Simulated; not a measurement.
FeNi (P4/mmm) under compression and expansion

The reference geometry is a structure as deposited in COD; nothing is relaxed.

Functional, mesh and filling: LDA, 15×15×11 k mesh, Fermi–Dirac smearing of 0.08 eV. PAW means the program on its default frozen-core files; LAPW is all-electron LAPW. Site moments are integrated in spheres about the atoms, whose radii differ between the methods.

The first input and its command:

```yaml
crystal:
  lattice:
    - [2.533, 0.0, 0.0]
    - [0.0, 2.533, 0.0]
    - [0.0, 0.0, 3.582]
  atoms:
    - { symbol: Fe, position: [0.0, 0.0, 0.0], spin: 3.0 }
    - { symbol: Ni, position: [0.5, 0.5, 0.5], spin: 1.5 }
magnetization:
  spin_polarized: true
kpoints:
  mp_grid: { grid: [15, 15, 11] }
scf:
  occupations: { method: fermi_dirac, width: 0.08 }
hamiltonian:
  xc: lda
  pseudopotentials: { kind: paw }
output:
  forces: true
  stress: true
  eigenvalues: true
  populations: true
```

Command: `dft run input.yaml --threads 1 --pin off --max-ram 3072MiB --backend cpu --events-out ev --progress --plain --runs-dir out`

The input for «volume scaled by 0.7» by LAPW differs from it in these lines, output keys apart:

```diff
-    - [2.533, 0.0, 0.0]
-    - [0.0, 2.533, 0.0]
-    - [0.0, 0.0, 3.582]
+    - [2.2490608364, 0.0, 0.0]
+    - [0.0, 2.2490608364, 0.0]
+    - [0.0, 0.0, 3.1804721342]
-  pseudopotentials: { kind: paw }
+  pseudopotentials: { kind: all_electron, lapw: { basis_error: 0.0005 } }
```

The cell shown is scaled evenly to other volumes, and every spin-polarised run starts from the same moments.

The search for lower states is left at its default.

| V/V₀ | Å³/atom | M PAW (μB/cell) | M LAPW (μB/cell) | largest site moment, PAW (μB) | P PAW (GPa) | P LAPW (GPa) | F − F(unpolarised), PAW (meV/atom) |
| --- | --- | --- | --- | --- | --- | --- | --- |
| 0.7 | 8.04 | 0.38 | 0.38 | 0.28 | 94.6 | 94.5 | 0 |
| 0.76 | 8.73 | ? | – | 1.50 | 54.2 | – | -13 |
| 0.82 | 9.42 | 2.69 | 2.69 | 2.08 | 26.8 | 26.6 | -64 |
| 0.88 | 10.11 | 2.91 | – | 2.28 | 5.3 | – | -122 |
| 0.94 | 10.80 | 3.11 | 3.11 | 2.47 | -9.2 | -9.3 | -179 |
| 1 | 11.49 | 3.23 | 3.23 | 2.60 | -19.3 | -19.4 | ? |
| 1.06 | 12.18 | 3.31 | 3.31 | 2.69 | -26.4 | -26.5 | -289 |
| 1.12 | 12.87 | 3.38 | 3.38 | 2.77 | -31.1 | -31.2 | -338 |
| 1.2 | 13.79 | 3.48 | – | 2.87 | ? | – | -399 |

Problem. Give the missing entry: row "0.76", column "M PAW (μB/cell)".

Solution. 1.95.

Problem. What belongs in the row "1.2", column "P PAW (GPa)"?

Solution. -34.8.

Problem. Fill in "F − F(unpolarised), PAW (meV/atom)" for the row "1".

Solution. -236.

The moments survive down to the smallest volume, V/V₀ = 0.7 at 95 GPa, where the largest is 0.28 μB.

Problem. Fit a third-order Birch–Murnaghan equation to the PAW pressures of the magnetic runs between 0.85 and 1.11 V₀. What are the zero-pressure volume and bulk modulus?

Solution. V = 10.34 Å³/atom (0.899 V₀), B = 229 GPa, B′ = 4.3, with a worst miss of 0.01 GPa. Cell shape and inner coordinates are held, so these aren't the relaxed crystal's values unless symmetry fixes them.

The PAW files were made with PBE; the program remakes their cores once for the run's functional and then keeps them frozen. This cell lies far from its zero-pressure volume, so the numbers describe the cell as given rather than the relaxed compound.  The magnetic state is the one that this cell and start allow. It needn't be the compound's measured order, which may need a larger cell or be absent.

Timing: 24 timed runs behind this (inputs of 2 atoms) took 3.8 s to 2.1 min of wall time each (median 20 s), on one thread of Arm Neoverse V2. The hosts were shared, and the program was a development build.
